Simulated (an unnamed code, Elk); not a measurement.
**unnamed-code LAPW against Elk on HgTe**

```
Hg Te
1.0
     0.00000    2.92150    2.92150
     2.92150    0.00000    2.92150
     2.92150    2.92150    0.00000
Hg Te
1 1
Direct
  0.00000 0.00000 0.00000
  0.50000 0.50000 0.50000
```

Atoms are numbered in the order listed.

The cell comes from COD entry 1538296, which wasn't checked; take it as a given geometry.

No spin–orbit coupling, which matters for the heavy atoms here.

All numbers are computed: DFT, PBE, all-electron LAPW, scalar-relativistic (unnamed code); DFT, PBE, all-electron APW+lo, Dirac cores, scalar-relativistic bands (Elk 11.2.3 with local patches).

For LAPW: a Γ-centred 12×12×12 k mesh, Fermi–Dirac smearing of 0.08 eV, basis error target 1 meV/atom, no spin polarisation. Elk uses a Γ-centred 10×10×10 k mesh, Fermi–Dirac smearing of 0.0816 eV, R·Kmax = 8 on the mean sphere radius, lmax = 10.

Levels are in eV from the Fermi level of each run, named by the unnamed code's filling and matched by band index.

Task: Give the gap or its absence and band levels at some symmetry points as each program finds them.

Result: Gap: none: bands cross the Fermi level, a metal.
```
                                         quantity  unnamed    Elk  difference
third level below zero at K (0.375, 0.375, 0.750)  -5.196  -5.212      -0.016
  highest filled level at K (0.375, 0.375, 0.750)  -1.794  -1.803      -0.009
    lowest empty level at K (0.375, 0.375, 0.750)   0.047   0.034      -0.013
     third empty level at K (0.375, 0.375, 0.750)   7.577   7.583      +0.006
third level below zero at U (0.625, 0.250, 0.625)  -5.196  -5.212      -0.016
  highest filled level at U (0.625, 0.250, 0.625)  -1.794  -1.803      -0.009
    lowest empty level at U (0.625, 0.250, 0.625)   0.047   0.034      -0.013
     third empty level at U (0.625, 0.250, 0.625)   7.577   7.583      +0.006
third level below zero at W (0.500, 0.250, 0.750)  -4.844  -4.862      -0.018
  highest filled level at W (0.500, 0.250, 0.750)  -3.950  -3.959      -0.009
    lowest empty level at W (0.500, 0.250, 0.750)   2.210   2.200      -0.010
     third empty level at W (0.500, 0.250, 0.750)   6.841   6.873      +0.032
```

Task: How closely do the listed levels (all under 8 eV) agree, and where least?

Result: On average within 13 meV; the largest difference is 32 meV, for the third empty level at W (0.500, 0.250, 0.750). Mesh, smearing or basis can differ between the runs, so the differences give a measure of numerical error and don't rank the programs.

Wall times with 2 atoms in the input: unnamed code, 49 s on one thread (processor not recorded). The unnamed code was a development build.
